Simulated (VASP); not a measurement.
Set up this calculation in VASP 6.6.1, as the native input.

```yaml
Task: relaxation of cell and atoms
Functional: PBE
Potentials_or_basis: VASP PAW PBE potentials, release 64 (Cr_pv)
Cutoff: 600 eV
k_mesh: 21 × 21 × 10
Occupations: gaussian, width 0.1 eV
Spin: no spin polarisation
Dipole_correction: no
Further_INCAR_settings: ALGO = Fast; EDIFF = 1e-07; IBRION = 2; EDIFFG = -0.005; NSW = 100; ISIF = 3
```

The structure of Cr lies in POSCAR:

```
Cr
1.0
    2.4880302131      0.0000000000      0.0000000000
   -1.2440151066      2.1546973700      0.0000000000
    0.0000000000      0.0000000000      4.4409523558
Cr
2
Direct
    0.3333333333      0.6666666667      0.2500000000
    0.6666666667      0.3333333333      0.7500000000
```

This isn't the form of Cr at room conditions, which is bcc.

These files were run (other wordings do the same):

INCAR

```
PREC = Accurate
ENCUT = 600
EDIFF = 1E-7
ISMEAR = 0
SIGMA = 0.1
LREAL = False
LASPH = True
NELM = 100
ALGO = Fast
ISIF = 3
LWAVE = False
LCHARG = False
GGA = PE
IBRION = 2
NSW = 100
EDIFFG = -0.005
```

KPOINTS

```
regular mesh
0
Gamma
  21 21 10
```

Potentials or basis: VASP PAW PBE potentials, release 64 (Cr_pv).

The run is started by

```sh
$ cat potpaw_PBE.64/Cr_pv/POTCAR > POTCAR
$ mpirun -np 1 vasp_std > vasp.out
```

It gave:

```yaml
Relaxed_volume: 11.89 Å³/atom
Relaxed_cell: a = 2.483 Å, b = 2.483 Å, c = 4.454 Å, α = 90.00°, β = 90.00°, γ = 120.00°
Space_group_after_relaxing_to_0.05_Å: P6_3/mmc (No. 194)
Energy_gained_by_relaxing: 0.2 meV/atom
Ionic_steps: 8
Pressure_after_relaxing: 0.0 GPa
Band_gap_on_the_k_mesh: none (metal or under the smearing width)
```

Caveat: the run has no spin polarisation.

Wall time 4.7 min on 1 thread of Intel(R) Xeon(R) 6975P-C (Granite Rapids), with other jobs on the host, peak memory 0.24 GiB.
